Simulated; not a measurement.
NaFeO2:

```
Fe Na O
1.0
     1.50900    0.87122    5.33705
    -1.50900    0.87122    5.33705
     0.00000   -1.74245    5.33705
Fe Na O
1 1 2
Direct
  0.50000 0.50000 0.50000
  0.00000 0.00000 0.00000
  0.23486 0.23486 0.23486
  0.76514 0.76514 0.76514
```

The cell is a database's computed one.

```yaml
Program: an electronic-structure code
Task: relaxation of cell and atoms
Functional: PBE
Potentials_or_basis: built-in PAW
Cutoff: "420 eV (not typed: the program's choice for these potentials)"
k_mesh: 10 × 10 × 10
Occupations: fermi-dirac, width 0.05 eV
Spin: collinear spin, ferromagnetic start
Starting_moments: "[3.0, 0.0, 0.0, 0.0] μB"
```

At the start: volume 10.52 Å³/atom.

**Question.** How do energy, volume and symmetry change on relaxing?

**Answer.** It ends after 8 steps and the volume is 10.96 Å³/atom (+4.2 %); space group R-3m (No. 166, to 0.05 Å); moment 4.92 μB per cell.

Step by step:
```tsv
step	energy change (eV)	largest force (eV/Å)	volume (Å³)
1	0.0000	0.1660	42.10
2	-0.0171	0.0617	42.98
3	-0.0198	0.0026	43.72
4	-0.0197	0.0014	43.75
5	-0.0268	0.0025	43.75
6	-0.0265	0.0198	43.86
7	-0.0266	0.0007	43.85
8	-0.0270	0.0006	43.85
```

Final structure:
```
CELL_PARAMETERS angstrom
1.52721 0.88173 5.42777
-1.52721 0.88173 5.42777
0.00000 -1.76346 5.42777
ATOMIC_POSITIONS crystal
Fe 0.50000 0.50000 0.50000
Na 0.00000 0.00000 0.00000
O 0.23442 0.23442 0.23442
O 0.76558 0.76558 0.76558
```

Caveat: the plane-wave basis is chosen anew once the cell has moved, so the energies of steps on either side of that aren't comparable; the pressure holds a Pulay correction of +0.6 GPa for the finite cutoff; a cell with one magnetic atom can't hold antiferromagnetic order, which such compounds often take.

Run time: the PBE cell relaxation behind this (4 atoms in its input) took 31 s on 2 threads of Intel Xeon 6975P-C (Granite Rapids), with a peak memory of 0.54 GiB. Launch command: `dft run input.yaml --threads 2 --pin off --max-ram 5632MiB --backend cpu --events-out ev --progress --plain --runs-dir out`. The host was shared, so the time is rough. The program was a development build.
